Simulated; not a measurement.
Crystal: ZrO2.

```xyz
12
Lattice="5.2600 0.0000 0.0000 0.0000 5.0680 0.0000 0.0000 0.0000 5.0770" Properties=species:S:1:pos:R:3 pbc="T T T"
Zr    2.7878    3.7148    1.2692
Zr    2.4722    1.3532    3.8077
Zr    0.1578    1.3532    1.2692
Zr    5.1022    3.7148    3.8077
O     3.8345    2.3465    2.5385
O     1.4255    2.7215    0.0000
O     1.2045    2.7215    2.5385
O     4.0555    2.3465    0.0000
O     4.5289    4.7234    2.0003
O     0.7311    0.3446    4.5388
O     1.8989    0.3446    2.0003
O     3.3611    4.7234    4.5388
```

Measurements of this composition are mostly on another form, of space group No. 14.

```yaml
Program: an electronic-structure code
Task: relaxation of cell and atoms
Functional: revPBE
Dispersion: D4
Potentials_or_basis: built-in PAW
Cutoff: "420 eV (not typed: the program's choice for these potentials)"
k_mesh: 5 × 5 × 5
Occupations: fermi-dirac, width 0.05 eV
Spin: no spin polarisation
```

At the start: volume 11.28 Å³/atom.

Task: Where does the relaxation end?

Result: It ends after 7 steps and the volume is 11.33 Å³/atom (+0.5 %); space group Pca2_1 (No. 29, to 0.05 Å).

The path:
| step | energy change (eV) | largest force (eV/Å) | volume (Å³) |
| --- | --- | --- | --- |
| 1 | 0.0000 | 0.2711 | 135.34 |
| 2 | -0.0152 | 0.1286 | 136.37 |
| 3 | -0.0192 | 0.0842 | 136.33 |
| 4 | -0.0215 | 0.1100 | 136.10 |
| 5 | -0.0237 | 0.0141 | 135.95 |
| 6 | -0.0235 | 0.0015 | 136.00 |
| 7 | -0.0261 | 0.0015 | 136.00 |

Final structure:
```yaml
crystal:
  lattice:
    - [5.28190, 0.00000, 0.00000]
    - [0.00000, 5.06182, 0.00000]
    - [0.00000, 0.00000, 5.08693]
  atoms:
    - { symbol: Zr, position: [0.53087, 0.73325, 0.25313] }
    - { symbol: Zr, position: [0.46913, 0.26675, 0.75313] }
    - { symbol: Zr, position: [0.03087, 0.26675, 0.25313] }
    - { symbol: Zr, position: [0.96913, 0.73325, 0.75313] }
    - { symbol: O, position: [0.73040, 0.46159, 0.50132] }
    - { symbol: O, position: [0.26960, 0.53841, 0.00132] }
    - { symbol: O, position: [0.23040, 0.53841, 0.50132] }
    - { symbol: O, position: [0.76960, 0.46159, 0.00132] }
    - { symbol: O, position: [0.86855, 0.92957, 0.38955] }
    - { symbol: O, position: [0.13145, 0.07043, 0.88955] }
    - { symbol: O, position: [0.36855, 0.07043, 0.38955] }
    - { symbol: O, position: [0.63145, 0.92957, 0.88955] }
```

Caveat: the plane-wave basis is chosen anew once the cell has moved, so the energies of steps on either side of that aren't comparable; the pressure holds a Pulay correction of +0.6 GPa for the finite cutoff; the PAW data sets come from PBE, with cores solved anew for the run's functional, which leaves a small shift of forces and pressure.

Cost: the revPBE+D4 cell relaxation behind this (12 atoms in its input) took 14 s of wall time on 4 threads of AMD EPYC 9R45 (Zen 5), with a peak memory of 0.66 GiB. The command was `dft run input.yaml --threads 4 --pin off --max-ram 11264MiB --backend cpu --events-out ev --progress --plain --runs-dir out`. The host was shared with other jobs. The program was a development build.
